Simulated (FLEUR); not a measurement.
Crystal: BiTeBr.

```
CELL_PARAMETERS angstrom
4.30963 0.00000 0.00000
-2.15481 3.73224 0.00000
0.00000 0.00000 6.80777
ATOMIC_POSITIONS crystal
Bi 0.00000 0.00000 0.00615
Te 0.33333 0.66667 0.26093
Br 0.66667 0.33333 0.73292
```

The cell is a database's computed one.

```yaml
Program: FLEUR MaX-R8.1 (later development tree)
Task: single point
Functional: PBEsol
Potentials_or_basis: all-electron
Basis: FLAPW
Kmax: 4.1 1/bohr
k_mesh: 7 × 7 × 4
Occupations: fermi-dirac, width 0.05 eV
Spin: no spin polarisation
Gmax: 12.7 1/bohr
Muffin-tin_radii: Bi 2.66, Te 2.44, Br 2.61 bohr
lmax: Bi 10, Te 10, Br 10
lnonsphr: Bi 10, Te 10, Br 10
Local_orbitals_a_species: Bi 5, Te 6, Br 5
Max_iterations: 60
Mixing_factor: 0.05
Mixer: Anderson
Mixer_history: 15
```

On this cell: largest force 0.109 eV/Å; band gap on the k mesh 1.22 eV, direct.

The same run follows on a disturbed copy (atoms moved at random, drawn with an rms of 0.05 Å):

```
Bi Te Br
1.0
     4.30963    0.00000    0.00000
    -2.15481    3.73224    0.00000
     0.00000    0.00000    6.80777
Bi Te Br
1 1 1
Direct
  0.99564 0.99766 0.00687
  0.33599 0.66827 0.26218
  0.66675 0.33801 0.72254
```

Question: What does the disturbed cell give?

Answer: The energy moves by +5.9 meV/atom; largest force 0.310 eV/Å; band gap on the k mesh 1.18 eV, direct.

Forces on the atoms (eV/Å):
```
Bi   0.064  0.043 -0.193
Te  -0.083 -0.030 -0.117
Br   0.019 -0.013  0.310
```

Caveats: spin-orbit coupling is left out, which as a rule narrows the gap of such compounds by several tenths of an eV; an odd mesh through Γ misses points on the zone boundary, where band edges often lie.

Timing: of two timed runs behind this (PBEsol single point; inputs of 3 atoms), the shorter took 92 s of wall time and the longer 6.2 min, on 4 MPI ranks of AMD EPYC 9R45 (Zen 5). Launch command: `inpgen -f crystal.txt -profile fastHighL; mpirun -n 4 fleur_MPI -pe_per_kpt 1`. The hosts were shared with other jobs.
